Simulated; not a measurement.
Input of a run:

The input input.yaml:

```yaml
crystal:
  lattice:
    - [3.02, 0.0, 0.0]
    - [-1.51, 2.6153967194, 0.0]
    - [0.0, 0.0, 3.05]
  atoms:
    - { symbol: W, position: [0.0, 0.0, 0.0] }
    - { symbol: B, position: [0.6666666667, 0.3333333333, 0.5] }
    - { symbol: B, position: [0.3333333333, 0.6666666667, 0.5] }
kpoints:
  mp_grid: { grid: [10, 10, 9] }
scf:
  occupations: { method: fermi_dirac, width: 0.05 }
hamiltonian:
  xc: pbesol
  pseudopotentials: { kind: all_electron, lapw: { basis_error: 0.002 } }
output: {}
phonons:
  method: fd
  supercell: [1, 1, 1]
```

Potentials or basis: all-electron LAPW, scalar-relativistic.

Launch:

```sh
$ dft run input.yaml --threads 2 --pin off --max-ram 8192MiB --backend cpu --events-out ev --progress --plain --runs-dir out
```

Question: What does it give for the highest phonon frequency at Γ?

Answer: 915 cm⁻¹.

Question: Estimate the band gap on the k mesh.

Answer: None (metal or under the smearing width).

Phonon frequencies in cm⁻¹ (negative: imaginary):
```tsv
q point	frequencies
(0.000, 0.000, 0.000)	0 0 0 294 294 527 586 915 915
```

Caveat: a metal's response needs a denser mesh. Spin-orbit coupling is left out, which matters for the levels of W.

Time and hardware: the PBEsol phonon run behind this took 3.2 min of wall time on 2 threads of Arm Neoverse N1, with a peak memory of 0.71 GiB. The host was shared with other jobs. The program was a development build.
